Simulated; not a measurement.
# Na3ScCl6: Quadrupolar parameters

The cell is a Materials Project structure (computed, not necessarily an observed phase), taken as it stands.

Space group P2_1/c (No. 14); a = 6.6493, b = 7.1307, c = 11.8347 Å, β = 123.57°.

| site | Wyckoff | site symmetry | x | y | z |
| --- | --- | --- | --- | --- | --- |
| Na1 | 4e | 1 | 0.7121 | 0.9181 | 0.2428 |
| Na5 | 2d | -1 | 0.5000 | 0.0000 | 0.5000 |
| Sc | 2a | -1 | 0.0000 | 0.5000 | 0.5000 |
| Cl9 | 4e | 1 | 0.9023 | 0.5559 | 0.2655 |
| Cl13 | 4e | 1 | 0.2411 | 0.7965 | 0.5755 |
| Cl17 | 4e | 1 | 0.6311 | 0.6777 | 0.4373 |

One atom of each set is listed.

Computed with an electronic-structure code: DFT, r2SCAN, plane waves and PAW, scalar-relativistic, 500 eV cutoff, Γ-centred 5×4×3 k-points, Fermi–Dirac smearing 0.02 eV.

C_Q = eQV_zz/h, which is 24.18 MHz for Q = 1 b and V_zz = 10²¹ V/m²; η = (V_xx − V_yy)/V_zz.

²³Na: I = 3/2, Q = 104.0 mb; Sc-45: I = 7/2, Q = -220.0 mb; 35Cl: I = 3/2, Q = -81.12 mb. Quadrupole moments are those of Pyykkö's year-2017 table.

Q: Which values are expected at the nuclei?

A: 

```json
{"site": "Na1", "atoms": "4", "first shell": "6 Cl at 2.79–3.15 Å; also 1 Cl at 3.42 Å", "V_zz (10²¹ V/m²)": "-0.50", "η": "0.92", "C_Q (MHz)": "-1.25"}
{"site": "Na5", "atoms": "2", "first shell": "6 Cl at 2.70–2.81 Å", "V_zz (10²¹ V/m²)": "0.26", "η": "0.70", "C_Q (MHz)": "0.663"}
{"site": "Sc", "atoms": "2", "first shell": "6 Cl at 2.48–2.51 Å", "V_zz (10²¹ V/m²)": "-0.47", "η": "0.39", "C_Q (MHz)": "2.52"}
{"site": "Cl9", "atoms": "4", "first shell": "1 Sc at 2.51 Å, 3 Na at 2.80–2.82 Å", "V_zz (10²¹ V/m²)": "5.04", "η": "0.57", "C_Q (MHz)": "-9.89"}
{"site": "Cl13", "atoms": "4", "first shell": "1 Sc at 2.50 Å, 3 Na at 2.75–3.04 Å", "V_zz (10²¹ V/m²)": "5.70", "η": "0.24", "C_Q (MHz)": "-11.2"}
{"site": "Cl17", "atoms": "4", "first shell": "1 Sc at 2.48 Å, 2 Na at 2.70–2.79 Å; also 1 Na at 3.15 Å", "V_zz (10²¹ V/m²)": "4.68", "η": "0.15", "C_Q (MHz)": "-9.18"}
```

At Cl9, Cl13 and Cl17 V_zz points along its shortest bond, to Sc (within 6°) in each case.

The run behind this (20 atoms in its input) took 2.5 min of wall time on one thread of Arm Neoverse V2. Launch command: `dft run input.yaml --threads 1 --pin off --max-ram 2560MiB --backend cpu --events-out ev --progress --plain --runs-dir out`. The host was shared, so the time is rough. The program was a development build.
